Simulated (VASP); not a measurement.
# Ni (Im-3m) in VASP: reference runs

How does Ni come out in PBE? The cell is run as given and disturbed, and energy against volume gives the equilibrium volume and stiffness.

Program: VASP 6.6.1. These are calculated values, not measurements. Logs are shortened: lines on timing, memory, paths and dates and some standing lists are left out, and cuts for length are marked.

## (1) Starting point

The structure is cubic, space group Im-3m (No. 229). The conventional cell has a = 2.767 Å, b = 2.767 Å, c = 2.767 Å, α = 90.00°, β = 90.00°, γ = 90.00°. Around Ni (site symmetry m-3m) lie 8 Ni at 2.40 Å.

This isn't the form of Ni at room conditions, which is fcc.

## (2) Single point, PBE, collinear spin, ferromagnetic start

The input, INCAR:

```
SYSTEM = Ni
  PREC = Accurate
  ENCUT = 520
  EDIFF = 1E-7
  ISMEAR = -1
  SIGMA = 0.05
  LREAL = .FALSE.
  LASPH = .TRUE.
  NELM = 100
  ALGO = Normal
  ISIF = 2
  LWAVE = .FALSE.
  LCHARG = .TRUE.
  ISPIN = 2
  MAGMOM = 1
  LORBIT = 11
  LMAXMIX = 4
  GGA = PE
  LELF = .TRUE.
  LVHAR = .TRUE.
  NBANDS = 15
```

The input, KPOINTS:

```
Automatic mesh
0
G
  13 13 13
  0 0 0
```

The input, POSCAR:

```
Ni
1.0
   -1.3837154700      1.3837154700      1.3837154700
    1.3837154700     -1.3837154700      1.3837154700
    1.3837154700      1.3837154700     -1.3837154700
Ni
1
Direct
    0.0000000000      0.0000000000      0.0000000000
```

Potentials or basis: VASP PAW PBE potentials, release 64 (Ni).

The run is started by

```sh
$ cat potpaw_PBE.64/Ni/POTCAR > POTCAR
$ mpirun -np 1 vasp_std > vasp.out
```

OUTCAR:

```text
SYSTEM = Ni
   PREC = Accurate
   ENCUT = 520
   EDIFF = 1E-7
   ISMEAR = -1
   LREAL = .FALSE.
   LASPH = .TRUE.
   NELM = 100
   ISIF = 2
   ISPIN = 2
   LORBIT = 11
   GGA = PE

 ion  position               nearest neighbor table
   1  0.000  0.000  0.000-

  LATTYP: Found a body centered cubic cell.
 ALAT       =     2.7674309400

  Lattice vectors:

 A1 = (  -1.3837154700,   1.3837154700,   1.3837154700)
 A2 = (   1.3837154700,  -1.3837154700,   1.3837154700)
 A3 = (   1.3837154700,   1.3837154700,  -1.3837154700)

Analysis of symmetry for initial positions (statically):
=====================================================================
 Subroutine PRICEL returns:
 Original cell was already a primitive cell.

 Routine SETGRP: Setting up the symmetry group for a
 body centered cubic supercell.

 Subroutine GETGRP returns: Found 48 space group operations
 (whereof 48 operations were pure point group operations)
 out of a pool of 48 trial point group operations.

The static configuration has the point symmetry O_h .

Analysis of symmetry for dynamics (positions and initial velocities):
=====================================================================
 Subroutine PRICEL returns:
 Original cell was already a primitive cell.

 Routine SETGRP: Setting up the symmetry group for a
 body centered cubic supercell.

 Subroutine GETGRP returns: Found 48 space group operations
 (whereof 48 operations were pure point group operations)
 out of a pool of 48 trial point group operations.

The dynamic configuration has the point symmetry O_h .

Analysis of structural, dynamic, and magnetic symmetry:
=====================================================================
 Subroutine PRICEL returns:
 Original cell was already a primitive cell.

 Routine SETGRP: Setting up the symmetry group for a
 body centered cubic supercell.

 Subroutine GETGRP returns: Found 48 space group operations
 (whereof 48 operations were pure point group operations)
 out of a pool of 48 trial point group operations.

The overall configuration has the point symmetry O_h .

 Subroutine INISYM returns: Found 48 space group operations
 (whereof 48 operations are pure point group operations),
 and found     1 'primitive' translations

----------------------------------------------------------------------------------------

                                     Primitive cell

  volume of cell :      10.5974

  direct lattice vectors                    reciprocal lattice vectors
    -1.383715470  1.383715470  1.383715470     0.000000000  0.361345964  0.361345964
     1.383715470 -1.383715470  1.383715470     0.361345964  0.000000000  0.361345964
     1.383715470  1.383715470 -1.383715470     0.361345964  0.361345964  0.000000000

  length of vectors
     2.396665497  2.396665497  2.396665497     0.511020363  0.511020363  0.511020363

  position of ions in fractional coordinates (direct lattice)
     0.000000000  0.000000000  0.000000000

  ion indices of the primitive-cell ions
   primitive index   ion index
                 1           1

----------------------------------------------------------------------------------------

 KPOINTS: Automatic mesh

Automatic generation of k-mesh.
 Grid dimensions read from file:
 generate k-points for:   13   13   13

 Generating k-lattice:

  Cartesian coordinates                     Fractional coordinates (reciprocal lattice)
     0.000000000  0.027795843  0.027795843     0.076923077  0.000000000  0.000000000
     0.027795843  0.000000000  0.027795843     0.000000000  0.076923077  0.000000000
     0.027795843  0.027795843  0.000000000     0.000000000  0.000000000  0.076923077

  Length of vectors
     0.039309259  0.039309259  0.039309259

  Shift w.r.t. Gamma in fractional coordinates (k-lattice)
     0.000000000  0.000000000  0.000000000
[... 120 lines left out ...]
  ext. energy  EPLUGINS =         0.00000000
  ---------------------------------------------------
  free energy    TOTEN  =        -5.37291920 eV

  energy without entropy =       -5.35854305  energy(sigma->0) =       -5.36573112

 E-fermi :   9.6076     XC(G=0): -13.4066

 val. band max:        9.5974870261   @ k =   0.4615   0.0000   0.0000
 cond. band min:       9.6108605516   @ k =  -0.3077   0.3846   0.0769
 fundamental gap:      0.0133735255
 Fermi energy:         9.6076028885

 spin component 1

 k-point     1 :       0.0000    0.0000    0.0000
  band No.  band energies     occupation
      1       0.5513      1.00000
      2       7.2546      1.00000
      3       7.2546      1.00000
      4       7.2546      1.00000
      5       8.7161      1.00000
      6       8.7161      1.00000
      7      36.3537      0.00000
      8      36.3537      0.00000
      9      36.3537      0.00000
     10      41.4312      0.00000
     11      41.4312      0.00000
     12      42.6712      0.00000
     13      42.6712      0.00000
     14      42.6712      0.00000
[... 691 lines left out ...]
      4       8.5002      1.00000
      5       9.2215      0.99956
      6       9.5010      0.89394
      7      19.3471      0.00000
      8      29.2698      0.00000
      9      29.3008      0.00000
     10      35.9242      0.00000
     11      38.0687      0.00000
     12      41.7218      0.00000
     13      49.4069      0.00000
     14      53.7587      0.00000
     15      56.2777      0.00000

 [... further k-points ...]

 spin component 2

 k-point     1 :       0.0000    0.0000    0.0000
  band No.  band energies     occupation
      1       0.5476      1.00000
      2       7.9460      1.00000
      3       7.9460      1.00000
      4       7.9460      1.00000
      5       9.2226      0.99955
      6       9.2226      0.99955
      7      36.2631      0.00000
      8      36.2631      0.00000
      9      36.2631      0.00000
     10      41.3671      0.00000
     11      41.3671      0.00000
     12      42.8671      0.00000
     13      42.8671      0.00000
     14      42.8671      0.00000
[... 691 lines left out ...]
      4       9.0892      0.99997
      5       9.9118      0.00228
      6       9.9938      0.00044
      7      19.5771      0.00000
      8      29.2406      0.00000
      9      29.4392      0.00000
     10      36.0409      0.00000
     11      38.1412      0.00000
     12      41.7531      0.00000
     13      49.4844      0.00000
     14      54.0616      0.00000
     15      56.0138      0.00000

 [... further k-points ...]

------------------------ aborting loop because EDIFF is reached ----------------------------------------

 total charge

# of ion       s       p       d       tot
------------------------------------------
    1        0.503   0.513   8.346   9.362

 magnetization (x)

# of ion       s       p       d       tot
------------------------------------------
    1       -0.003  -0.015   0.600   0.581

    CHARGE:  cpu time      0.0000: real time      0.0838
    FORLOC:  cpu time      0.0000: real time      0.0007
    FORNL :  cpu time      0.0000: real time      0.1568
    STRESS:  cpu time      0.0000: real time      0.2585
    FORCOR:  cpu time      0.0000: real time      0.0318
    FORHAR:  cpu time      0.0000: real time      0.0029
    MIXING:  cpu time      0.0000: real time      0.0015
    OFIELD:  cpu time      0.0000: real time      0.0000

  FORCE on cell =-STRESS in cart. coord.  units (eV):
  Direction    XX          YY          ZZ          XY          YZ          ZX
  --------------------------------------------------------------------------------------
  -------------------------------------------------------------------------------------
  Total        0.5054984      0.5054984      0.5054984     -0.0000000      0.0000000      0.0000000
  in kB       76.4240445     76.4240445     76.4240445     -0.0000000      0.0000000      0.0000000
  external PRESSURE =      76.4240445 kB  Pullay stress =       0.0000000 kB

 VOLUME and BASIS-vectors are now :
 -----------------------------------------------------------------------------
  energy-cutoff  :      520.00
  volume of cell :       10.60
      direct lattice vectors                 reciprocal lattice vectors
    -1.383715470  1.383715470  1.383715470     0.000000000  0.361345964  0.361345964
     1.383715470 -1.383715470  1.383715470     0.361345964  0.000000000  0.361345964
     1.383715470  1.383715470 -1.383715470     0.361345964  0.361345964  0.000000000

  length of vectors
     2.396665497  2.396665497  2.396665497     0.511020363  0.511020363  0.511020363

 FORCES acting on ions
    electron-ion (+dipol)            ewald-force                    non-local-force                 convergence-correction
 -----------------------------------------------------------------------------------------------
   -.805E-14 0.132E-13 0.207E-14   -.291E-14 0.317E-14 0.243E-14   -.517E-24 -.103E-24 0.207E-24   0.197E-13 0.322E-14 0.246E-13
 -----------------------------------------------------------------------------------------------
   -.805E-14 0.132E-13 0.207E-14   -.291E-14 0.317E-14 0.243E-14   -.517E-24 -.103E-24 0.207E-24   0.197E-13 0.322E-14 0.246E-13

 POSITION                                       TOTAL-FORCE (eV/Angst)
 -----------------------------------------------------------------------------------
      0.00000      0.00000      0.00000        -0.000000      0.000000      0.000000
 -----------------------------------------------------------------------------------
    total drift:                                0.000000      0.000000      0.000000

--------------------------------------------------------------------------------------------------------

  FREE ENERGIE OF THE ION-ELECTRON SYSTEM (eV)
  ---------------------------------------------------
  free  energy   TOTEN  =        -5.3729191971 eV

  energy  without entropy=       -5.3585430483  energy(sigma->0) =       -5.36573112

--------------------------------------------------------------------------------------------------------

    POTLOK:  cpu time      0.0000: real time      0.1457

--------------------------------------------------------------------------------------------------------

     LOOP+:  cpu time      0.0000: real time     18.6911
    4ORBIT:  cpu time      0.0000: real time      0.0000

 total charge

# of ion       s       p       d       tot
------------------------------------------
    1        0.503   0.513   8.346   9.362

 magnetization (x)

# of ion       s       p       d       tot
------------------------------------------
    1       -0.003  -0.015   0.600   0.581

 total amount of memory used by VASP MPI-rank0    53243. kBytes
=======================================================================

   base                                    :      30000. kBytes
   nonl-proj                               :       3887. kBytes
   fftplans                                :       1676. kBytes
   grid                                    :       3981. kBytes
   one-center                              :         31. kBytes
   wavefun                                 :      13668. kBytes

 General timing and accounting informations for this job:
 ========================================================
```

It took 20 s on 1 thread of Intel Xeon Platinum 8375C at 2.90GHz (Ice Lake), shared host; peak memory 0.14 GiB.

What came out:

```
Free energy                                           : -5.3729 eV
Pressure                                              : 7.6 GPa
Band gap on the k mesh                                : none (metal or under the smearing width)
Net moment                                            : 0.58 μB per cell
Site moments                                          : Ni +0.58 μB
Valence electrons inside the program's atomic spheres : Ni 9.36
```

[end of part 1 of 2]
